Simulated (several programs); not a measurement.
**Many methods on one cell: BAs (P6_3mc)**

BAs (P6_3mc) from a database of computed structures, relaxed with r2SCAN in the unnamed code, was computed with several methods. It is hexagonal, P6_3mc (No. 186); a = 3.365 Å, c = 5.575 Å in the conventional setting, 13.67 Å³ an atom. Around B lie 4 As at 2.07–2.09 Å; around As lie 4 B at 2.07–2.09 Å. (Simulation; spin polarisation is off.)

```
CELL_PARAMETERS angstrom
3.36546 0.00000 0.00000
-1.68273 2.91457 0.00000
0.00000 0.00000 5.57519
ATOMIC_POSITIONS crystal
B 0.33333 0.66667 0.37457
B 0.66667 0.33333 0.87457
As 0.33333 0.66667 0.00043
As 0.66667 0.33333 0.50043
```

Gaps and times are for a single point on this cell; volume and bulk modulus come from each method's own relaxation or energy curve at fixed shape, which is too stiff where a cell has free coordinates or axes. Times are rough, from shared hosts (AMD EPYC 7R43 64-Core Processor; Arm Neoverse V1), and each method has its own mesh and cell size. A double dagger marks a value from a curve with shape and coordinates held. PM6 (MOPAC), PM7 (MOPAC), GFN1-xTB (tblite), GFN2-xTB (tblite) treat a cluster of cells at its zone centre, which samples few k points: where these miss a band edge, the gap comes out too large for that reason alone. Gaps from k meshes are read at a limited set of points (mesh, symmetry points, PBE's band edges), so each method's own least gap may be somewhat smaller. xTB and the PM methods were fitted mostly to molecules, and can miss a solid's gap by electronvolts. Minimal bases can be far off for gaps. Times of the plane-wave ladder aren't listed, since it ran on unlike processors and cards. GLLB-SC's gap includes the derivative discontinuity. G0W0 is at finite bands, cutoff and mesh. d marks a direct gap, i an indirect one (no mark: not told apart), a dash a value that wasn't computed or didn't pass its checks.

```csv
method,kind,gap (eV),own volume (Å³/atom),bulk modulus (GPa),atoms computed,processor time
PBEsol,semilocal,–,13.53,–,4,–
light PBE (260 eV and a coarse mesh),light plane-wave,1.17 i,–,–,4,1.8 s
GFN1-xTB (tblite),tight binding,2.21,13.24‡,154‡,cluster,–
LDA,semilocal,1.08 i,13.23,–,4,–
GFN2-xTB (tblite),tight binding,1.11,14.74‡,107‡,cluster,–
PBE/SZV (CP2K),small basis,3.68 i,14.58‡,124‡,4,–
PBE,semilocal,1.14 i,13.89,132‡,4,–
PM7 (MOPAC),semi-empirical,7.14,13.11‡,248‡,cluster,–
PBE/DZVP (CP2K),small basis,1.18 i,14.01‡,128‡,4,–
PBE/single zeta (GPAW),small basis,2.50 i,–,–,4,–
r2SCAN,semilocal,1.33 i,13.67,141‡,4,–
PM6 (MOPAC),semi-empirical,3.46,–,–,cluster,–
GLLB-SC (GPAW),model potential,1.64,–,–,4,–
PBE+SOC,semilocal,1.07 i,–,–,4,–
LC-ωPBE,hybrid,6.24 i,–,–,4,–
PBE0,hybrid,2.47 i,–,–,4,–
HSE06,hybrid,1.78 i,13.57,–,4,–
r2SCANh,hybrid,1.81 i,–,–,4,–
DDH-PBE0,hybrid,1.68 i,–,–,4,–
G0W0@LDA (140 eV screening cutoff),many-body,1.71,–,–,4,–
G0W0@HSE06 (140 eV screening cutoff),many-body,1.99,–,–,4,–
HSE06+SOC,hybrid,1.71 i,–,–,4,–
G0W0@r2SCAN (210 eV screening cutoff),many-body,1.90,–,–,4,–
G0W0@PBE (220 eV screening cutoff),many-body,1.78,–,–,4,–
```

Against HSE06 (1.78 eV) and with closed or daggered gaps left aside, the nearest gap at the points sampled is that of G0W0@PBE (220 eV screening cutoff) (0.00 eV) and the farthest that of PM7 (MOPAC) (+5.36 eV). HSE06 is only a yardstick of convenience, and nearness to it can be luck.

Volumes against r2SCAN's: PBEsol -1.0 %, LDA -3.2 %, PBE +1.6 %, HSE06 -0.7 %.

Only the rows marked +SOC include spin-orbit coupling.
